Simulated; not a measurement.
All numbers below come from DFT PBE, scalar-relativistic, plane waves, PAW. Settings: cutoff 420 eV, Γ-centred meshes spaced at most about 0.3 Å⁻¹, and about 0.25 Å⁻¹ or finer for metals (2π included), Gaussian smearing. No spin polarisation.

These are static total energies at zero pressure.

Compare these two cells of Al₂Cu, each relaxed at this level.

A.

```
Al Cu
1.0
     2.80303    0.00000    0.00000
     0.00000    2.83587    0.00000
    -1.47458    0.00000    5.73907
Al Cu
2 1
Cartesian
  1.3893 1.4179 1.6712
  -0.0609 1.4179 4.0679
  0.0000 0.0000 0.0000
```

B.

```
Al Cu
1.0
     2.87889    0.00000    0.00000
    -1.43945    2.49319    0.00000
     0.00000    0.00000   12.36591
Al Cu
4 2
Direct
  0.33333 0.66667 0.40801
  0.66667 0.33333 0.90801
  0.33333 0.66667 0.09199
  0.66667 0.33333 0.59199
  0.00000 0.00000 0.25000
  0.00000 0.00000 0.75000
```

Question: Which form is favoured at zero pressure, and by what margin per atom?

Answer: They are level within the accuracy (4 meV/atom apart, with A the lower in these runs). A has space group P2/m (No. 10), 15.2 Å³/atom and no gap on its mesh; B has space group P6_3/mmc (No. 194), 14.8 Å³/atom and no gap. Counting all near atoms (those within 1.25 times the shortest distance at each site; a plus sign parts nearer from farther groups), A has Al 10, Cu 12 and B has Al 12, Cu 6+6. In A, Al is surrounded by 4 Cu at 2.59–2.61 Å, 6 Al at 2.75–2.84 Å and 1 Al at 3.34 Å; around Cu lie 8 Al at 2.59–2.61 Å and 4 Cu at 2.80–2.84 Å. In B, around Al lie 3 Cu at 2.57 Å and 9 Al at 2.82–2.88 Å; around Cu lie 6 Al at 2.57 Å and 6 Cu at 2.88 Å. Origin: A, invented, then shaken at random and relaxed again; B, invented. The lowest form computed isn't among them: it has the fluorite type, space group Fm-3m (No. 225), 16.1 Å³/atom, is reached from a Materials Project cell (its symmetry changed) and lies 78 meV/atom below the best shown. Checks on A: no imaginary mode at Γ (other wave vectors untested).

For metals, differences of a few meV/atom aren't resolved. Cells relaxed within their symmetry can be saddle points. Some types were kept out of the candidates beforehand, so the set may lack a known form.
